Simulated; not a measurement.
The structure is an experimental refinement, used without relaxation.

Ba2HN: DFT, PBE, all-electron LAPW, scalar-relativistic.

```yaml
crystal:
  lattice:
    - [2.0130003733, 1.1622063074, 6.831]
    - [-2.0130003733, 1.1622063074, 6.831]
    - [0.0, -2.3244126148, 6.831]
  atoms:
    - { symbol: Ba, position: [0.24004, 0.24004, 0.24004] }
    - { symbol: Ba, position: [0.75996, 0.75996, 0.75996] }
    - { symbol: H, position: [0.0, 0.0, 0.0] }
    - { symbol: "N", position: [0.5, 0.5, 0.5] }
kpoints:
  mp_grid: { grid: [7, 7, 7] }
  band_path:
    path:
      - [0.0, 0.0, 0.0]
      - [0.5, 0.5, 0.5]
      - [0.8140355855, 0.1859644145, 0.5]
      - [0.5, -0.1859644145, 0.1859644145]
      - [0.5, 0.0, 0.0]
      - [0.0, 0.0, 0.0]
      - [0.3429822072, -0.3429822072, 0.0]
      - [0.6570177928, 0.0, 0.3429822072]
      - [0.5, 0.0, 0.5]
    npoints: 8
scf:
  occupations: { method: fermi_dirac, width: 0.03 }
hamiltonian:
  xc: pbe
  pseudopotentials: { kind: all_electron, lapw: { basis_error: 0.001 } }
output:
  forces: true
  stress: true
  eigenvalues: true
  fatbands: true
  populations: true
  dos: { projected: true, de: 0.2, e_range: [-14, 8] }
```

Output:

```
Ba: projections on atomic orbitals take those of the free atom 1s2 2s2 2p6 3s2 3p6 3d10 4s2 4p6 4d10 5s2 5p6 6s2, of charge +0.00 (hamiltonian.pseudopotentials.projection_atoms)
H: projections on atomic orbitals take those of the free atom 1s1, of charge +0.00 (hamiltonian.pseudopotentials.projection_atoms)
N: projections on atomic orbitals take those of the free atom 1s2 2s2 2p3, of charge +0.00 (hamiltonian.pseudopotentials.projection_atoms)
LAPW: plane waves up to 7.006 Å⁻¹, error target 1.0e-3 eV per atom; small_component_spin mean_spin; H in spheres of 1.479 Å, 1 of its electrons in bands, Dirac shells []; N in spheres of 1.290 Å, 5 of its electrons in bands, Dirac shells []; Ba in spheres of 1.479 Å, 28 of its electrons in bands, Dirac shells []
Engine: dft
Pseudopotentials: kind: all_electron
Pseudopotential: Ba, LAPW, valence charge 28, Koelling and Harmon's equation, gaussian nucleus
Pseudopotential: H, LAPW, valence charge 1, Koelling and Harmon's equation, gaussian nucleus
Pseudopotential: N, LAPW, valence charge 5, Koelling and Harmon's equation, gaussian nucleus
Functional definition: PBE
  parameter kappa = 0.804
  parameter beta = 0.06672455060314922
  exchange = pbe_x(kappa = kappa, mu = beta*pi^2/3)
  correlation = pbe_c(beta = beta)
Crystal: 4 atoms, lattice volume = 95.888 Å³
Basis set: ecut = 187.00516684209518 eV, 561 PW (Γ), FFT grids on a1−a3, a2−a3, a3, exchange–correlation at level 2
Bands: 38, of which v1, the nominal top of the filled ones, is band 31 counted from 1 (30 counted from 0)
Symmetry: 12 space group operations
Space group: R-3m (ITA 166), of the structure as read, at distance tolerance 4.6e-5 Å
k-points: 44 of 343
Non-local potential: Ba, projectors of the file, none
Non-local potential: H, projectors of the file, none
Non-local potential: N, projectors of the file, none
Initial density: superposition of atomic densities (chi_scale 0.1, normalization cell, long waves kept (reshape's long-wave potential 0.17 eV rms))
Initial wavefunctions: plane waves of lowest kinetic energy (no species holds an atomic orbital)
Functional: x = pbe(κ = 0.804, μ = 0.2195149727645171), c = pbe(β = 0.06672455060314922)
iter 1 solved again at ethr=1.89e-2 eV; its pass at ethr=1.00e-1 eV (dr2=1.17e1 eV) is discarded
SCF iter   1: F=—  HF=-444257.748892 eV  |F-HF|=—  |Δ(HF+E_count)|=         —  Δρ=6.51e-2  dr2=1.17e1  ethr=1.89e-2  ⟨swp⟩=2.0  Hψ=11291  notcnv=0
preconditioner: auto → Resta (q_TF=auto, 2.537 Å⁻¹)  ε∞=2.9  [insulator: Δε(μ)=3.156 eV  Ē_g=13.013 eV  σ=0.030 eV  W_gap=1.00  n_scr=28 (ndim 8)  ℏωp=17.8 eV  f_vac=0.000  D(μ)=0.00/eV (n_scr^D=0)  ε∞_Penn≈2.9]
SCF iter   2: F=—  HF=-444255.261305 eV  |F-HF|=—  |Δ(HF+E_count)|=    2.49e0  Δρ=4.28e-2  dr2=3.92e0  ethr=1.89e-2  ⟨swp⟩=3.1  Hψ=5512  notcnv=0
preconditioner: auto → Kerker (q_TF=auto, 2.537 Å⁻¹)  [metal: Δε(μ)=0.021 eV  Ē_g=11.630 eV  σ=0.030 eV  W_gap=0.17  n_scr=28 (ndim 8)  ℏωp=17.8 eV  f_vac=0.000  D(μ)=3.40/eV (n_scr^D=28)]
SCF iter   3: F=—  HF=-444253.089461 eV  |F-HF|=—  |Δ(HF+E_count)|=    2.17e0  Δρ=2.69e-2  dr2=2.41e0  ethr=6.33e-3  ⟨swp⟩=3.0  Hψ=5774  notcnv=0
SCF iter   4: F=—  HF=-444252.655068 eV  |F-HF|=—  |Δ(HF+E_count)|=   4.34e-1  Δρ=1.10e-2  dr2=5.06e-1  ethr=3.88e-3  ⟨swp⟩=2.2  Hψ=5448  notcnv=0
SCF iter   5: F=—  HF=-444252.618694 eV  |F-HF|=—  |Δ(HF+E_count)|=         —  Δρ=5.32e-3  dr2=1.43e-1  ethr=8.16e-4  ⟨swp⟩=3.0  Hψ=5758  notcnv=0
the basis was enlarged: its passes take 3.6 MiB over the memory plan, 1 of 1 planned eigensolver slots
iter 6 solved again at ethr=1.74e-5 eV; its pass at ethr=2.31e-4 eV (dr2=1.08e-2 eV) is discarded
SCF iter   6: F=—  HF=-444252.610187 eV  |F-HF|=—  |Δ(HF+E_count)|=   8.51e-3  Δρ=2.15e-3  dr2=1.08e-2  ethr=1.74e-5  ⟨swp⟩=2.0  Hψ=9374  notcnv=0
SCF iter   7: F=—  HF=-444252.611838 eV  |F-HF|=—  |Δ(HF+E_count)|=   1.65e-3  Δρ=8.41e-4  dr2=5.92e-3  ethr=1.74e-5  ⟨swp⟩=2.0  Hψ=5629  notcnv=0
SCF iter   8: F=—  HF=-444252.612409 eV  |F-HF|=—  |Δ(HF+E_count)|=   5.70e-4  Δρ=1.27e-3  dr2=6.09e-3  ethr=9.56e-6  ⟨swp⟩=2.0  Hψ=5453  notcnv=0
SCF iter   9: F=—  HF=-444252.611275 eV  |F-HF|=—  |Δ(HF+E_count)|=   1.13e-3  Δρ=6.13e-4  dr2=1.13e-3  ethr=9.56e-6  ⟨swp⟩=2.0  Hψ=5427  notcnv=0
SCF iter  10: F=—  HF=-444252.611051 eV  |F-HF|=—  |Δ(HF+E_count)|=   2.24e-4  Δρ=7.04e-5  dr2=8.22e-6  ethr=1.82e-6  ⟨swp⟩=2.7  Hψ=5460  notcnv=0
SCF iter  11: F=—  HF=-444252.611079 eV  |F-HF|=—  |Δ(HF+E_count)|=   2.83e-5  Δρ=4.22e-5  dr2=4.52e-6  ethr=1.33e-8  ⟨swp⟩=3.0  Hψ=5583  notcnv=0
SCF iter  12: F=—  HF=-444252.611081 eV  |F-HF|=—  |Δ(HF+E_count)|=   2.18e-6  Δρ=2.49e-5  dr2=1.92e-6  ethr=7.29e-9  ⟨swp⟩=3.0  Hψ=5541  notcnv=0
SCF iter  13: F=—  HF=-444252.611081 eV  |F-HF|=—  |Δ(HF+E_count)|=   3.71e-7  Δρ=1.40e-5  dr2=3.39e-7  ethr=3.10e-9  ⟨swp⟩=3.0  Hψ=5500  notcnv=0
SCF iter  14: F=-444252.611081 eV  HF=-444252.611081 eV  |F-HF|=9.78e-9  |Δ(HF+E_count)|=   1.31e-7  Δρ=4.97e-6  dr2=2.77e-8  ethr=5.48e-10  ⟨swp⟩=3.0  Hψ=5486  notcnv=0
SCF 1 converged in 14 iterations: F = -444252.611081 eV  dr2 = 2.77e-8
NSCF: frozen V_eff on 65 k-points
SCF converged after 14 iterations
Free energy (F): -444252.611081 eV
Harris-Foulkes:  -444252.611081 eV  (|F-HF|=9.78e-9)
Internal energy: -444252.611081 eV  (E = F + TS)
E sigma→0 (E₀):  -444252.611081 eV
Fermi energy:    10.792281 eV
--- Per-component energies (eV) ---
  E_band       = -4331.715448
  E_kinetic    = 473256.777295
  E_xc         = -10985.740118
  E_electrostatic = -906523.648257  (all electrons and nuclei)
  E_smearing   = -0.000000  (= −TS)
  E_closure    = 0.000000  (closes the sum)
  E_atoms      = -444235.030902  (free atoms, spherical and without spin; not in F)
  Σ components = -444252.611081   (vs F -444252.611081, Δ=0.00e0)
  Basis errors (estimates in eV, not in F): energy 3.5e-4 per atom: plane waves 3.1e-4 (1.6e-4 summed), levels above the bands 1.3e-69, relativity 8.8e-9, radial functions 4.1e-5, core shells 3.8e-7; eigenvalues (radial functions only) 1.5e-5; not estimated: angular momenta, meshes, grids; target (lapw.basis_error) 1.0e-3; muffin-tin radii H 1.479 Å, N 1.290 Å, Ba 1.479 Å
--- Forces (eV/Å), atoms counted from 1 ---
  atom   1  Ba     0.00000000    -0.00000000    -0.06705459
  atom   2  Ba     0.00000000     0.00000000     0.06705459
  atom   3  H      0.00000000     0.00000000    -0.00000000
  atom   4  N      0.00000000     0.00000000    -0.00000000
  max |Σ_I F_I| component: 6.84e-30 eV/Å
--- Stress (GPa, compression-positive) ---
        0.084259       0.000000      -0.000000
        0.000000       0.084259       0.000000
       -0.000000       0.000000       0.413242
  P = ⅓ Tr σ = 0.1939 GPa (1.939 kbar)
--- Band table (eV; the first three rows and the last of 44) ---
  k-point 0: bands = ["-226.4298", "-226.4298", "-163.5547", "-163.5546", "-163.5488", "-163.5488", "-163.5488", "-163.5488", "-72.3407", "-72.3407", "-72.3367", "-72.3367", "-72.3366", "-72.3366", "-72.3260", "-72.3260", "-72.3260", "-72.3260", "-16.7406", "-16.5670", "-3.2301", "-1.5358", "-1.5358", "-1.4490", "-1.4107", "-1.4107", "0.2352", "7.2832", "8.7257", "9.5563", "9.5563", "13.3632", "13.5014", "13.7850", "13.7850", "14.7888", "15.2524", "15.2524"]
  k-point 1: bands = ["-226.4298", "-226.4298", "-163.5547", "-163.5546", "-163.5488", "-163.5488", "-163.5488", "-163.5488", "-72.3407", "-72.3407", "-72.3367", "-72.3367", "-72.3367", "-72.3366", "-72.3260", "-72.3260", "-72.3260", "-72.3260", "-16.7123", "-16.5550", "-3.1659", "-1.7945", "-1.6710", "-1.5973", "-1.4546", "-1.4384", "0.3755", "7.2810", "9.0275", "9.6460", "9.7591", "12.8063", "13.3359", "13.6745", "13.9891", "14.3340", "14.8714", "15.3173"]
  k-point 2: bands = ["-226.4298", "-226.4298", "-163.5547", "-163.5546", "-163.5488", "-163.5488", "-163.5488", "-163.5488", "-72.3407", "-72.3407", "-72.3367", "-72.3367", "-72.3367", "-72.3366", "-72.3260", "-72.3260", "-72.3260", "-72.3260", "-16.6440", "-16.5316", "-3.1098", "-2.2207", "-2.0056", "-1.7217", "-1.5352", "-1.5093", "0.4398", "7.5005", "9.4612", "9.7998", "9.8011", "12.1653", "12.8840", "13.5869", "14.4551", "14.4621", "15.3498", "16.1308"]
  k-point 43: bands = ["-226.4298", "-226.4298", "-163.5547", "-163.5546", "-163.5488", "-163.5488", "-163.5488", "-163.5488", "-72.3407", "-72.3407", "-72.3367", "-72.3367", "-72.3367", "-72.3366", "-72.3260", "-72.3260", "-72.3260", "-72.3260", "-16.6917", "-16.5767", "-3.0388", "-1.9159", "-1.6633", "-1.5965", "-1.5544", "-1.4394", "0.4490", "7.3711", "9.3500", "9.5337", "9.6541", "12.3534", "12.6176", "13.7897", "14.2946", "14.8222", "15.0098", "15.3622"]
--- Löwdin populations: 4 sites ---
  site symbol       q [e]
     0     Ba     54.4369
     1     Ba     54.4369
     2      H      1.6507
     3      N      8.6891
  spilling = 0.006553 (of n_electrons = 120.000000)
```

populations.tsv:

```
# site	symbol	l	j	q
# orbitals = lowdin
# n_electrons = 120.000000
# spilling = 0.006553
# projection_atom_Ba: 1s2 2s2 2p6 3s2 3p6 3d10 4s2 4p6 4d10 5s2 5p6 6s2
# projection_atom_H: 1s1
# projection_atom_N: 1s2 2s2 2p3
0	Ba	0_1S	-	2.000000
0	Ba	0_2S	-	1.999984
0	Ba	0_3S	-	1.999776
0	Ba	0_4S	-	1.997454
0	Ba	0_5S	-	1.957406
0	Ba	0_6S	-	0.524009
0	Ba	1_2P	-	6.000000
0	Ba	1_3P	-	5.999997
0	Ba	1_4P	-	5.999766
0	Ba	1_5P	-	5.958513
0	Ba	2_3D	-	10.000000
0	Ba	2_4D	-	9.999954
1	Ba	0_1S	-	2.000000
1	Ba	0_2S	-	1.999984
1	Ba	0_3S	-	1.999776
1	Ba	0_4S	-	1.997454
1	Ba	0_5S	-	1.957406
1	Ba	0_6S	-	0.524009
1	Ba	1_2P	-	6.000000
1	Ba	1_3P	-	5.999997
1	Ba	1_4P	-	5.999766
1	Ba	1_5P	-	5.958513
1	Ba	2_3D	-	10.000000
1	Ba	2_4D	-	9.999954
2	H	0_1S	-	1.650749
3	N	0_1S	-	1.999105
3	N	0_2S	-	1.848521
3	N	1_2P	-	4.841505
```

Timing: the run behind this (4 atoms in its input) took 51 s of wall time on one thread (processor not recorded). The program was a development build.
